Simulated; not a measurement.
Molecular dynamics on a 1×2×2 supercell (20 atoms) of ZnO2H2 (P-3m1), relaxed with r2SCAN+rVV10. Forces come from r2SCAN in a PAW code: constant energy and volume (NVE), velocities drawn at 300 K, steps of 1 fs. Classical nuclei, no spin polarisation; a few dozen steps show the first response, not equilibrium.

```yaml
crystal:
  lattice:
    - [2.7488168826, -1.5872428777, 0.0393579027]
    - [5.4976337653, 3.1744857554, 0.0787158055]
    - [-0.1292794942, 0.0, 9.0478004196]
  atoms:
    - { symbol: Zn, position: [1.0720654, -0.0360327, 0.0] }
    - { symbol: H, position: [0.7387365537, 0.2973028768, 0.2207148798] }
    - { symbol: H, position: [0.4053942463, 0.1306317232, 0.2792851202] }
    - { symbol: O, position: [0.7387442978, 0.2973067489, 0.1141052338] }
    - { symbol: O, position: [0.4053865022, 0.1306278511, 0.3858947662] }
    - { symbol: Zn, position: [1.0720654, -0.0360327, 0.5] }
    - { symbol: H, position: [0.7387365537, 0.2973028768, 0.7207148798] }
    - { symbol: H, position: [0.4053942463, 0.1306317232, 0.7792851202] }
    - { symbol: O, position: [0.7387442978, 0.2973067489, 0.6141052338] }
    - { symbol: O, position: [0.4053865022, 0.1306278511, 0.8858947662] }
    - { symbol: Zn, position: [1.0720654, 0.4639673, 0.0] }
    - { symbol: H, position: [0.7387365537, 0.7973028768, 0.2207148798] }
    - { symbol: H, position: [0.4053942463, 0.6306317232, 0.2792851202] }
    - { symbol: O, position: [0.7387442978, 0.7973067489, 0.1141052338] }
    - { symbol: O, position: [0.4053865022, 0.6306278511, 0.3858947662] }
    - { symbol: Zn, position: [1.0720654, 0.4639673, 0.5] }
    - { symbol: H, position: [0.7387365537, 0.7973028768, 0.7207148798] }
    - { symbol: H, position: [0.4053942463, 0.6306317232, 0.7792851202] }
    - { symbol: O, position: [0.7387442978, 0.7973067489, 0.6141052338] }
    - { symbol: O, position: [0.4053865022, 0.6306278511, 0.8858947662] }
kpoints:
  mp_grid: { grid: [6, 6, 2] }
hamiltonian:
  xc: r2scan
scf:
  occupations: { method: fermi_dirac, width: 0.026 }
md:
  ensemble: nve
  temperature: 300
  timestep: 1.0
  n_steps: 40
  initial_velocities: maxwell_boltzmann
  seed: 1000
```

Run as `dft run input.yaml --threads 4 --pin off --max-ram 4608MiB --backend cpu --events-out ev --progress --plain --runs-dir out`. It ended after 7.6 min on 4 threads of Arm Neoverse N1, with other jobs on the host, load about 1.0 per core; peak host memory 1.2 GiB.

```csv
step,t (fs),T (K),free energy F from step 0 (meV/atom),kinetic energy (meV/atom),largest force (eV/Å)
0,0,300,0.0,36.8,0.07
1,1,268,4.5,32.9,2.03
2,2,227,10.3,27.9,3.05
3,3,246,7.4,30.2,1.95
4,4,273,3.5,33.5,1.07
5,5,244,7.2,30.0,1.80
6,6,191,14.5,23.4,2.49
7,7,182,15.6,22.3,2.48
8,8,217,10.5,26.7,1.40
9,9,221,9.8,27.1,0.90
10,10,167,17.1,20.6,2.73
11,11,139,21.0,17.1,3.18
12,12,174,15.9,21.4,2.08
```

The temperature starts at 300 K, is lowest at step 11 (139 K, 11 fs) and ends at 174 K. The atoms start on their lattice sites with kinetic energy alone, so much of it first passes into potential energy. The conserved energy stays within 1.29 meV an atom. By the last step the atoms have moved 0.10 Å in the root mean square, the drift of the whole cell taken out, 0.24 Å at most. The job's limit cut the run after 12 of 40 steps.

Positions (Å) and forces (eV/Å) at step 12:
```
Zn   2.733  -1.800   0.018    -0.050  -0.339   0.013
H    3.555  -0.170   2.008     0.140  -0.172  -0.079
H    1.764  -0.210   2.610    -0.160  -0.130  -1.045
O    3.676  -0.271   1.054     0.000   0.393   0.349
O    1.850  -0.219   3.550    -0.099  -0.236   0.882
Zn   2.695  -1.829   4.601    -0.133   0.202  -0.253
H    3.633  -0.218   6.571     0.069   0.044  -1.636
H    1.817  -0.146   7.103     0.055  -0.003  -1.033
O    3.642  -0.251   5.570    -0.294   0.253   2.046
O    1.761  -0.224   8.042    -0.426  -0.204   0.795
Zn   5.506  -0.261   0.070    -0.072   0.439  -0.181
H    6.259   1.190   1.999    -0.073   0.061   1.550
H    4.544   1.443   2.573     0.036  -0.064   0.321
O    6.399   1.411   1.101    -0.020  -0.170  -1.525
O    4.535   1.362   3.538     0.009   0.243  -0.003
Zn   5.427  -0.226   4.610     0.305   0.048  -0.086
H    6.304   1.531   6.668     0.005  -0.129   0.562
H    4.475   1.425   7.072    -0.163  -0.014   0.012
O    6.263   1.432   5.722     0.219  -0.325  -0.949
O    4.358   1.368   8.027     0.651   0.102   0.261
```
